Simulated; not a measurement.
## Elastic constants of MgSe (P6_3mc) under pressure

```xyz
4
Lattice="4.2222 0.0000 0.0000 -2.1111 3.6566 0.0000 0.0000 0.0000 6.8136" Properties=species:S:1:pos:R:3 pbc="T T T"
Mg    2.1111    1.2189    3.3941
Mg    0.0000    2.4377    6.8009
Se    2.1111    1.2189    5.9747
Se    0.0000    2.4377    2.5679
```

This is the zero-pressure cell. At each pressure cell and atoms are relaxed in this structure, and the constants are slopes of the stress at strains of ±0.005 with relaxed ions (the coefficients that govern stability under load). Level: r²SCAN, PAW on the program's default frozen-core files (fitted under PBE), scalar-relativistic; k mesh 6×6×4, strains of ±0.005, fixed occupations, cutoff 500 eV. P is the pressure of the relaxed cell, less that of this one.

```
P (GPa)    V/V₀  C11 (GPa)  C12 (GPa)  C13 (GPa)  C33 (GPa)  C44 (GPa)
   0.00  1.0000       74.7       40.9       34.5       76.5       15.9
   1.00  0.9808       78.1       45.5       38.9       79.4       15.5
   1.99  0.9635       81.2       50.0       43.1       82.0       15.1
   4.00       ?          ?          ?          ?          ?          ?
   7.00  0.8933       95.1       73.0       64.6       91.5       12.7
  10.00  0.8608      102.3       87.4       77.5       93.3       11.5
```

Problem. Does the bulk modulus from the constants agree with the pressure-volume curve?

Solution. A third-order Birch-Murnaghan fit to the volumes shown (F against f, f = [(V₀/V)^(2/3) − 1]/2) gives B₀ = 49.6 GPa and B′ = 4.0. Its −V dP/dV stands beside the Reuss value 1/ΣS_ij (i, j ≤ 3):

```csv
P (GPa),from P(V),from the constants
0.00,49.6,49.5
1.00,53.5,53.5
1.99,57.3,57.4
7.00,75.9,75.9
10.00,86.7,85.8
```

Problem. What are the pressure derivatives at zero pressure?

Solution. Slopes at V₀ of quadratic fits in −ln(V/V₀) through the first four rows shown, divided by B₀: dC11/dP = 3.4, dC12/dP = 4.5, dC13/dP = 4.3, dC33/dP = 3.1, dC44/dP = -0.4. The mean slopes up to 2.0 GPa are 3.2, 4.6, 4.3, 2.8, -0.4; curvature and scatter of the constants part the two.

Problem. Fill the row at 4.00 GPa.

Solution. Cubic fits in −ln(V/V₀) through all rows shown give C11 = 87.1, C12 = 59.2, C13 = 51.8, C33 = 86.8, C44 = 14.1 GPa. Computed: V/V₀ = 0.9322, C11 (GPa) = 87.1, C12 (GPa) = 59.2, C13 (GPa) = 51.8, C33 (GPa) = 86.5, C44 (GPa) = 14.2.

Problem. Does a shear stiffness soften?

Solution. C44 goes from 15.9 to 11.5 GPa; (C11 − C12)/2 goes from 16.9 to 7.4 GPa. C44 and (C11 − C12)/2 soften under pressure, though the lattice stays mechanically stable over this range.

Limits of these numbers: the structure is a database entry and needn't be the stable phase; no other phase was computed; many crystals of this kind change structure within this range, and rows or crossings beyond such a change describe a metastable lattice; frozen-core PAW files fitted under PBE, their cores solved anew for the functional of the run; constants at zero field, no piezoelectric stiffening; phonons weren't checked at these pressures.

Wall times with 4 atoms in the input: r2SCAN relaxation (6 runs), 34 to 92 s each; r2SCAN elastic-constant run (6 runs), 5.6 to 7.9 min each. They ran on one thread of Intel Xeon Platinum 8488C (Sapphire Rapids). Launch command: `dft run input.yaml --threads 1 --pin off --max-ram 3072MiB --backend cpu --events-out ev --progress --plain --runs-dir out`. Each time covers all that its run computed. The hosts were shared, so the times are rough. The program was a development build.
